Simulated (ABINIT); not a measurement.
KCaF3:

```
Ca K F
1.0
     4.48173    0.00000    0.00000
     0.00000    4.48173    0.00000
     0.00000    0.00000    4.48173
Ca K F
1 1 3
Direct
  0.00000 0.00000 0.00000
  0.50000 0.50000 0.50000
  0.50000 0.00000 0.00000
  0.00000 0.00000 0.50000
  0.00000 0.50000 0.00000
```

The cell comes from a database or a generator and needn't be the stable form of this composition.

| Quantity | Value |
| --- | --- |
| Program | ABINIT 10.8.3 (patched build) |
| Task | single point |
| Functional | PBE |
| Potentials or basis | JTH PAW PBE v2.0 |
| Cutoff | 626 eV |
| k mesh | 6 × 6 × 6 |
| Occupations | fermi-dirac, width 0.05 eV |
| Spin | no spin polarisation |

On this cell: pressure -0.3 GPa; largest force zero by symmetry; band gap on the k mesh 6.14 eV, indirect (least direct gap 6.31 eV).

The same run follows on a disturbed copy (atoms moved at random, drawn with an rms of 0.05 Å):

```
CELL_PARAMETERS angstrom
4.48173 0.00000 0.00000
0.00000 4.48173 0.00000
0.00000 0.00000 4.48173
ATOMIC_POSITIONS crystal
Ca 0.00267 0.99526 0.00054
K 0.49930 0.50018 0.51326
F 0.50233 0.00435 0.98919
F 0.01043 0.00011 0.50166
F 0.00007 0.49283 0.00052
```

Q: What changes?

A: The energy moves by +0.6 meV/atom; pressure -0.3 GPa; largest force 0.146 eV/Å; band gap on the k mesh 6.14 eV, indirect (least direct gap 6.31 eV).

Forces in eV/Å, atoms in the order of the input:
```
Ca  -0.011 -0.012  0.052
K   -0.007 -0.040  0.006
F    0.035 -0.046  0.013
F   -0.018 -0.048 -0.066
F    0.002  0.146 -0.006
```

A k mesh can miss the band edges.

Of two timed runs behind this (PBE single point; inputs of 5 atoms), the shorter took 58 s of wall time and the longer 5.2 min, on one thread of Arm Neoverse V2. Launch command: `abinit run.abi > log 2>&1`. The hosts were shared with other jobs.
